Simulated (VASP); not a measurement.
Runs of VASP 6.6.1 on MgAl2Ge2. Symmetry: P-3m1, No. 164, trigonal system. The conventional cell has a = 4.094 Å, b = 4.094 Å, c = 6.754 Å, α = 90.00°, β = 90.00°, γ = 120.00°. Ge (site symmetry 3m) has 4 Al at 2.51 to 2.63 Å and 3 Mg at 2.88 Å as nearest neighbours. Around Al (site symmetry 3m) lie 4 Ge at 2.51 to 2.63 Å. Mg (site symmetry -3m) is surrounded by 6 Ge at 2.88 Å. The cell comes from a database or a generator and needn't be the stable form of this composition.

| task | level | potentials or basis | spin | cell | k mesh | cutoff (eV) | smearing | atoms held fixed (from 0) | gap on the mesh (eV) | pressure (GPa) | largest force (eV/Å) |
| --- | --- | --- | --- | --- | --- | --- | --- | --- | --- | --- | --- |
| single point | PBEsol | VASP PAW PBE potentials, release 64 (Ge, Al, Mg) | off | as given | 8 × 8 × 4 | 500 | gaussian 0.05 eV | - | none | (a) | 0.31 |
| relaxation of the atoms | vdW-DF-cx | VASP PAW PBE potentials, release 64 (Ge_d, Al, Mg) | SOC, no magnetisation | atoms relaxed from: volume scaled by 1.08 | 6 × 6 × 3 | 520 | fermi-dirac 0.02 eV | [0] | - | -3.8 | - |
| electrostatic potential | PBE+D2 | VASP PAW PBE potentials, release 64 (Ge_h, Al, Mg) | off | as given | 8 × 8 × 4 | 900 | methfessel-paxton 0.1 eV | - | none | -0.7 | 0.20 |
| band structure | LDA | VASP PAW LDA potentials, release 64 (Ge_h, Al, Mg) | non-collinear, random start | cell strained at random at fixed volume | 6 × 6 × 3 | 900 | gaussian 0.1 eV | - | - | -1.6 | 0.18 |

Problem. Fill in the values left out.

Solution. (a) 0.6.

Caveats: the PAW data sets were made with another functional, which shifts forces and pressure a little (some runs); atom-pairwise D2, TS and ULG terms overbind metals (some runs); pairwise dispersion overbinds metals, which lowers pressure and volume (some runs).

A k mesh can miss the band edges, and rows without SOC leave out spin-orbit coupling on Ge.

A gap of «none» marks a metal or a gap under the smearing width.

The runs don't all hold the same shells in valence.

Time and hardware: 4 timed runs behind this (inputs of 5 atoms) took 22 s to 42 min of wall time each, on one MPI rank of AMD EPYC 9R14 (Zen 4). Of these: PBEsol single point, 22 s; vdW-DF-cx relaxation with spin-orbit coupling, 12 min; LDA band structure, 42 min. Launch command of the longest: `mpirun -np 1 vasp_ncl > vasp.out`. Each time covers all that its run computed. The hosts were shared with other jobs.
